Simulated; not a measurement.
**EuAl2Si2: a relaxation**

Aim: a sound relaxation of EuAl2Si2. The structure is shown as the input types it.

Computed with an electronic-structure code (DFT PBE, scalar-relativistic, plane waves, PAW; settings changed (as first typed), unless a step's input says otherwise).

### Step 1. Starting point

It takes space group P-3m1 (No. 164, trigonal). Conventional cell: a = 4.195 Å, b = 4.195 Å, c = 7.283 Å, α = 90.00°, β = 90.00°, γ = 120.00°. Eu (site symmetry -3m) has 6 Si at 3.08 Å in its first shell of neighbours. Al (site symmetry 3m) has 4 Si at 2.55 to 2.68 Å in its first shell of neighbours. Si (site symmetry 3m) has 4 Al at 2.55 to 2.68 Å and 3 Eu at 3.08 Å in its first shell of neighbours.

Coordinates:

```xyz
5
Lattice="4.1949 0.0000 0.0000 -2.0974 3.6329 0.0000 0.0000 0.0000 7.2831" Properties=species:S:1:pos:R:3 pbc="T T T"
Eu    0.0000    0.0000    0.0000
Al    0.0000    2.4219    4.5869
Al    2.0974    1.2110    2.6962
Si    0.0000    2.4219    1.9060
Si    2.0974    1.2110    5.3771
```

### Step 2. Running it

The input, input.yaml:

```yaml
crystal:
  lattice:
    - [4.19488981, 0.0, 0.0]
    - [-2.0974449, 3.63288114, 0.0]
    - [0.0, 0.0, 7.28311698]
  atoms:
    - { symbol: Eu, position: [0.0, 0.0, 0.0], spin: 2.0 }
    - { symbol: Al, position: [0.3333333333, 0.6666666667, 0.6298] }
    - { symbol: Al, position: [0.6666666667, 0.3333333333, 0.3702] }
    - { symbol: Si, position: [0.3333333333, 0.6666666667, 0.2617] }
    - { symbol: Si, position: [0.6666666667, 0.3333333333, 0.7383] }
basis:
  ecutwfc: 420
kpoints:
  mp_grid: { grid: [9, 9, 4] }
hamiltonian:
  xc: pbe
scf:
  occupations: { method: gaussian, width: 0.05 }
  lower_state_search: "off"
  max_iter: 60
output:
  forces: true
  eigenvalues: true
  stress: true
relax:
  adjacent_minimum: "off"
  f_tol: 0.005
  max_steps: 80
  cell: { stress_tol: 0.05 }
```

On the command line:

```
> dft run input.yaml --threads 8 --pin off --max-ram 14336MiB --backend cpu --events-out ev --progress --plain --runs-dir out
```

What happens when this is run?

The run ended at the input check. The line that matters: «inconsistent input (magnetization.spin_polarized): false but per-atom `spin:`, `per_species`, `initial_magnetization`, `magnetic_field`, or `spin_locking` is set»

Look at the input: magnetization.spin_polarized is missing. Starting moments are given, but spin polarisation is off.

The cure: set magnetization.spin_polarized to true.
